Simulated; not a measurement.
ZrO2:

```
Zr O
1.0
     5.26000    0.00000    0.00000
     0.00000    5.06800    0.00000
     0.00000    0.00000    5.07700
Zr O
4 8
Direct
  0.53000 0.73300 0.25000
  0.47000 0.26700 0.75000
  0.03000 0.26700 0.25000
  0.97000 0.73300 0.75000
  0.72900 0.46300 0.50000
  0.27100 0.53700 0.00000
  0.22900 0.53700 0.50000
  0.77100 0.46300 0.00000
  0.86100 0.93200 0.39400
  0.13900 0.06800 0.89400
  0.36100 0.06800 0.39400
  0.63900 0.93200 0.89400
```

Measurements of this composition are mostly on another form, of space group No. 14.

* Program: an electronic-structure code
* Task: relaxation of cell and atoms
* Functional: RPBE
* Potentials or basis: built-in PAW
* Cutoff: 420 eV (not typed: the program's choice for these potentials)
* k mesh: 5 × 5 × 5
* Occupations: fermi-dirac, width 0.05 eV
* Spin: no spin polarisation

At the start: volume 11.28 Å³/atom.

How do energy, volume and symmetry change on relaxing?

It ends after 10 steps and the volume is 11.89 Å³/atom (+5.4 %); space group Pca2_1 (No. 29, to 0.05 Å).

Step by step:
```
step  energy change (eV)  largest force (eV/Å)  volume (Å³)
   1              0.0000                0.2496       135.34
   2             -0.1762                0.1263       142.75
   3             -0.1904                0.1171       141.76
   4             -0.1919                0.0984       142.64
   5             -0.1994                0.0334       142.08
   6             -0.1996                0.0469       142.39
   7             -0.2006                0.0042       142.28
   8             -0.2353                0.0038       142.28
   9             -0.2344                0.0042       142.71
  10             -0.2360                0.0044       142.71
```

Final structure:
```xyz
12
Lattice="5.3867 0.0000 0.0000 0.0000 5.1289 0.0000 0.0000 0.0000 5.1656" Properties=species:S:1:pos:R:3 pbc="T T T"
Zr    2.8574    3.7732    1.2776
Zr    2.5293    1.3557    3.8603
Zr    0.1640    1.3557    1.2776
Zr    5.2226    3.7732    3.8603
O     3.8706    2.4089    2.5721
O     1.5161    2.7200   -0.0107
O     1.1773    2.7200    2.5721
O     4.2094    2.4089   -0.0107
O     4.6473    4.8197    2.0597
O     0.7394    0.3092    4.6425
O     1.9540    0.3092    2.0597
O     3.4327    4.8197    4.6425
```

Caveat: the plane-wave basis is chosen anew once the cell has moved, so the energies of steps on either side of that aren't comparable; the pressure holds a Pulay correction of +0.6 GPa for the finite cutoff; the PAW data sets come from PBE, with cores solved anew for the run's functional, which leaves a small shift of forces and pressure.

Time and hardware: a run of the RPBE cell relaxation behind this (12 atoms in its input) took 56 s on 4 threads of Arm Neoverse V2, with a peak memory of 0.57 GiB. Command: `dft run input.yaml --threads 4 --pin off --max-ram 11264MiB --backend cpu --events-out ev --progress --plain --runs-dir out`. The host was shared with other jobs. The program was a development build.
